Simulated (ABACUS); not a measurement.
# ZrSe2 (P1) in ABACUS: tuning ks solver

Aim: find the choice of ks solver that runs ZrSe2 fastest, at PBE. This setting moves, with any that are tied to it; all else stays.

All numbers are computed with ABACUS 3.10.1; they aren't measurements. Logs are shortened: lines on timing, memory, paths and dates and some standing lists are left out, and cuts for length are marked.

## Step 1: The cell of the first run

The typed cell holds 3 atoms: a = 3.798 Å, b = 3.798 Å, c = 6.192 Å, α = 90.00°, β = 90.00°, γ = 120.00°.

The cell isn't the ideal one: atoms moved at random.

## Step 2: With ks solver dav

Contents of INPUT:

```
INPUT_PARAMETERS
suffix              ZrSe2
calculation         scf
basis_type          pw
pseudo_dir          ./
symmetry            1
dft_functional      pbe
ecutwfc             87
pseudo_rcut         7
nspin               1
nbands              27
ks_solver           dav
smearing_method     gauss
smearing_sigma      0.00734986
scf_thr             1e-08
scf_nmax            60
mixing_type         broyden
mixing_beta         0.7
cal_force           1
cal_stress          1
kpar                4
```

Contents of STRU:

```
ATOMIC_SPECIES
Zr 91.2240 Zr.upf
Se 78.9710 Se.upf

LATTICE_CONSTANT
1.8897261246

LATTICE_VECTORS
3.7980000000 0.0000000000 0.0000000000
-1.8990000000 3.2891644836 0.0000000000
0.0000000000 0.0000000000 6.1920000000

ATOMIC_POSITIONS
Direct

Zr
0.0
1
-0.0360770000 0.0062690000 0.0158350000 1 1 1

Se
0.0
2
0.6599770000 0.3134300000 0.7478930000 1 1 1
0.3509290000 0.6333610000 0.2576670000 1 1 1
```

Contents of KPT:

```
K_POINTS
0
Gamma
5 5 3 0 0 0
```

Potentials or basis: PseudoDojo NC SR 0.5 PBE standard, plane waves.

On the command line:

```sh
$ OMP_NUM_THREADS=1 mpirun -np 4 abacus > log
```

It took 53 s on 4 MPI ranks of Intel Xeon Platinum 8259CL at 2.50GHz (Skylake/Cascade Lake), shared host; peak memory 0.72 GiB.

Results (log left out):

- Free energy: -7979.3423 eV
- Pressure: 2.3 GPa
- Largest force: 1.530 eV/Å
- Band gap on the k mesh: 0.74 eV, indirect (least direct gap 1.35 eV)

## Step 3: With ks solver cg

Edit INPUT of step 2 so:

```diff
@@ -11,3 +11,3 @@
 nbands              27
-ks_solver           dav
+ks_solver           cg
 smearing_method     gauss
```

STRU is that of step 2.

KPT is that of step 2.

Potentials or basis: PseudoDojo NC SR 0.5 PBE standard, plane waves.

On the command line:

```sh
$ OMP_NUM_THREADS=1 mpirun -np 4 abacus > log
```

Wall time 88 s (4 MPI ranks of Intel Xeon Platinum 8259CL at 2.50GHz (Skylake/Cascade Lake), shared host); peak memory 0.6 GiB.

It converged, with:

```yaml
Free_energy: -7979.3423 eV
Pressure: 2.3 GPa
Largest_force: 1.529 eV/Å
Band_gap_on_the_k_mesh: 0.74 eV, indirect (least direct gap 1.35 eV)
```

## Step 4: With ks solver dav_subspace

Edit INPUT of step 3 so:

```diff
@@ -11,3 +11,3 @@
 nbands              27
-ks_solver           cg
+ks_solver           dav_subspace
 smearing_method     gauss
```

STRU is that of step 3.

KPT is that of step 3.

On the command line:

```sh
$ OMP_NUM_THREADS=1 mpirun -np 4 abacus > log
```

Run time: 51 s. Hardware: 4 MPI ranks of Intel Xeon Platinum 8259CL at 2.50GHz (Skylake/Cascade Lake), shared host; peak memory 0.68 GiB.

It converged, with:

- Free energy: -7979.3423 eV
- Pressure: 2.3 GPa
- Largest force: 1.530 eV/Å
- Band gap on the k mesh: 0.74 eV, indirect (least direct gap 1.35 eV)

## Step 5: With ks solver bpcg

Edit INPUT of step 4 so:

```diff
@@ -11,3 +11,3 @@
 nbands              27
-ks_solver           dav_subspace
+ks_solver           bpcg
 smearing_method     gauss
```

STRU is that of step 4.

KPT is that of step 4.

Potentials or basis: PseudoDojo NC SR 0.5 PBE standard, plane waves.

On the command line:

```sh
$ OMP_NUM_THREADS=1 mpirun -np 4 abacus > log
```

running log:

```text
ABACUS v3.10.1

               Atomic-orbital Based Ab-initio Computation at UStc

 ------------------------------------------------------------------------------------

 READING GENERAL INFORMATION
                           global_out_dir = OUT.ZrSe2/
                           global_in_card = INPUT
                               pseudo_dir = ./
                              orbital_dir =
                                    DSIZE = 4
                                    GSIZE = 1
[... 5 lines left out ...]

 READING ATOM TYPE 1
                               atom label = Zr
                      L=0, number of zeta = 1
                      L=1, number of zeta = 1
                      L=2, number of zeta = 1
             number of atom for this type = 1

 READING ATOM TYPE 2
                               atom label = Se
                      L=0, number of zeta = 1
                      L=1, number of zeta = 1
                      L=2, number of zeta = 1
             number of atom for this type = 2

                        TOTAL ATOM NUMBER = 3
DIRECT COORDINATES
    atom                   x                   y                   z     mag                  vx                  vy                  vz
taud_Zr1            0.9639230000        0.0062690000        0.0158350000  0.0000        0.0000000000        0.0000000000        0.0000000000
taud_Se1            0.6599770000        0.3134300000        0.7478930000  0.0000        0.0000000000        0.0000000000        0.0000000000
taud_Se2            0.3509290000        0.6333610000        0.2576670000  0.0000        0.0000000000        0.0000000000        0.0000000000

                          Volume (Bohr^3) = 521.997
                             Volume (A^3) = 77.3519

 Lattice vectors: (Cartesian coordinate: in unit of a_0)
               +3.798                  +0                  +0
               -1.899            +3.28916                  +0
[... 244 lines left out ...]
----------------------------------------------------------
[... 87 lines left out ...]
 Density error is 3.06530589614e-10
                          Error Threshold = 2.41124278292e-11
----------------------------------------------------------
     Energy           Rydberg                 eV
----------------------------------------------------------
 E_KohnSham     -586.4706314318      -7979.3422971310
 E_KS(sigma->0) -586.4706314317      -7979.3422971295
 E_Harris       -586.4705605726      -7979.3413330415
 E_band         -64.8060020332       -881.7308922516
 E_one_elec     -320.4547609380      -4360.0106999849
 E_Hartree      170.1449500572       2314.9408067036
 E_xc           -116.9191989411      -1590.7673111947
 E_Ewald        -319.2416216097      -4343.5050926521
 E_entropy(-TS) -0.0000000002        -0.0000000029
 E_descf        0.0000000000         0.0000000000
 E_exx          0.0000000000         0.0000000000
 E_Fermi        0.6905095121         9.3948638883
----------------------------------------------------------

 charge density convergence is achieved
 final etot is -7979.3422971 eV
 EFERMI = 9.3948638883 eV

 STATE ENERGY(eV) AND OCCUPATIONS    NSPIN == 1
 1/10 kpoint (Cartesian) = 0.0000 0.0000 0.0000 (7187 pws)
       1       -40.2961      0.0266667
       2       -38.0620      0.0266667
       3       -38.0470      0.0266667
       4       -38.0418      0.0266667
       5       -38.0324      0.0266667
       6       -38.0160      0.0266667
[... 164 lines left out ...]
      26        13.0019        0.00000
      27        13.5827        0.00000

[... levels at 4 further k points ...]

------------------------------------------------------------------------------------------
 TOTAL-FORCE (eV/Angstrom)
------------------------------------------------------------------------------------------
                       Zr1         0.6564680012        -0.1788756135        -1.3700458814
                       Se1         0.0205077643         0.0338272318         0.4014762598
                       Se2        -0.6769757655         0.1450483817         0.9685696217
------------------------------------------------------------------------------------------

----------------------------------------------------------------
 TOTAL-STRESS (KBAR)
----------------------------------------------------------------
        12.5818675610        17.0336283491       -20.3828022181
        17.0336283491        25.6607780455         2.5624421476
       -20.3828022181         2.5624421476        31.6780033367
----------------------------------------------------------------
 TOTAL-PRESSURE: 23.306883 KBAR

 --------------------------------------------
 !FINAL_ETOT_IS -7979.3422971309682907 eV
 --------------------------------------------
```

Wall time 2.7 min (4 MPI ranks of Intel Xeon Platinum 8259CL at 2.50GHz (Skylake/Cascade Lake), shared host); peak memory 0.64 GiB.

What came out:

| Item | Value |
| --- | --- |
| Free energy | -7979.3423 eV |
| Pressure | 2.3 GPa |
| Largest force | 1.530 eV/Å |
| Band gap on the k mesh | 0.74 eV, indirect (least direct gap 1.35 eV) |

## Step 6: Summary

```
   ks solver  energy less the last converged row (meV/atom)  SCF cycles  wall time (s)
         dav                                           0.00           9             53
          cg                                           0.00          10             88
dav_subspace                                           0.00           9             51
        bpcg                                           0.00           9            160
```

Fastest here: dav_subspace (51 s), level within noise with dav; slowest of those that converged: bpcg (160 s). These are single runs, one after another on one machine, so differences under about a fifth mean little.

Caveats: an odd mesh through Γ misses points on the zone boundary, where band edges often lie.
